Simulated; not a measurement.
Crystal: CaCl2.

```
CELL_PARAMETERS angstrom
6.40524 0.00000 0.00000
0.00000 6.40524 0.00000
0.00000 0.00000 4.18433
ATOMIC_POSITIONS crystal
Ca 0.00000 0.00000 0.00000
Ca 0.50000 0.50000 0.50000
Cl 0.19680 0.80320 0.50000
Cl 0.30320 0.30320 0.00000
Cl 0.80320 0.19680 0.50000
Cl 0.69680 0.69680 0.00000
```

The cell comes from a database or a generator and needn't be the stable form of this composition.

```yaml
Program: an electronic-structure code
Task: relaxation of cell and atoms
Functional: RPBE
Potentials_or_basis: built-in PAW
Cutoff: "420 eV (not typed: the program's choice for these potentials)"
k_mesh: 3 × 3 × 5
Occupations: fermi-dirac, width 0.05 eV
Spin: no spin polarisation
```

At the start: volume 28.61 Å³/atom.

Question: Where does the relaxation end?

Answer: It ends after 5 steps and the volume is 30.87 Å³/atom (+7.9 %); space group P4_2/mnm (No. 136, to 0.05 Å).

The path:
```tsv
step	energy change (eV)	largest force (eV/Å)	volume (Å³)
1	0.0000	0.0183	171.67
2	-0.0951	0.0445	185.21
3	-0.0960	0.0095	185.14
4	-0.0963	0.0038	185.25
5	-0.0968	0.0038	185.25
```

Final structure:
```
CELL_PARAMETERS angstrom
6.58699 0.00000 0.00000
0.00000 6.58699 0.00000
0.00000 0.00000 4.26950
ATOMIC_POSITIONS crystal
Ca 0.00000 0.00000 0.00000
Ca 0.50000 0.50000 0.50000
Cl 0.19548 0.80452 0.50000
Cl 0.30452 0.30452 0.00000
Cl 0.80452 0.19548 0.50000
Cl 0.69548 0.69548 0.00000
```

Caveat: the plane-wave basis is chosen anew once the cell has moved, so the energies of steps on either side of that aren't comparable; the PAW data sets come from PBE, with cores solved anew for the run's functional, which leaves a small shift of forces and pressure.

Run time: the RPBE cell relaxation behind this (6 atoms in its input) took 8.9 s of wall time on 2 threads of Arm Neoverse V2, with a peak memory of 0.41 GiB. The command was `dft run input.yaml --threads 2 --pin off --max-ram 5632MiB --backend cpu --events-out ev --progress --plain --runs-dir out`. The host was shared, so the time is rough. The program was a development build.
